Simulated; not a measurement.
Rough cost of magnetic runs on ZnNi (Pm-3m), 1 thread of Arm Neoverse V1, on a shared host.

```xyz
2
Lattice="2.9083 0.0000 0.0000 0.0000 2.9083 0.0000 0.0000 0.0000 2.9083" Properties=species:S:1:pos:R:3 pbc="T T T"
Zn    1.4542    1.4542    1.4542
Ni    0.0000    0.0000    0.0000
```

```csv
run,"functional, mesh",k points solved,bands,iterations,wall time (s),peak memory (GiB)
AE-PAW: total moment held at 1.4 μB,"PBE, 11×11×11",56,20,11,14,0.62
PAW: total moment held at 1 μB,"PBE, 11×11×11",56,20,11,6.1,0.32
LAPW: total moment held at 0 μB,"PBE, 11×11×11",56,23,9,17,0.45
PAW: total moment held at 0.35 μB,"PBE, 11×11×11",56,20,11,4.4,0.31
LAPW: total moment held at 1 μB,"PBE, 11×11×11",56,24,11,29,0.46
LAPW: free moments,"PBE, 11×11×11",56,24,30,74,0.47
LAPW: total moment held at 0.35 μB,"PBE, 11×11×11",56,24,11,28,0.46
PAW: total moment held at 0 μB,"PBE, 11×11×11",56,19,9,2.8,0.31
PAW: total moment held at 0.75 μB,"PBE, 11×11×11",56,20,11,6.1,0.32
```

Question: Roughly how much dearer is an iteration by LAPW than by PAW among the runs with the first row's mesh and spin treatment (collinear)?

Answer: About 5 times (medians of wall time over iterations; times from a shared host are rough).
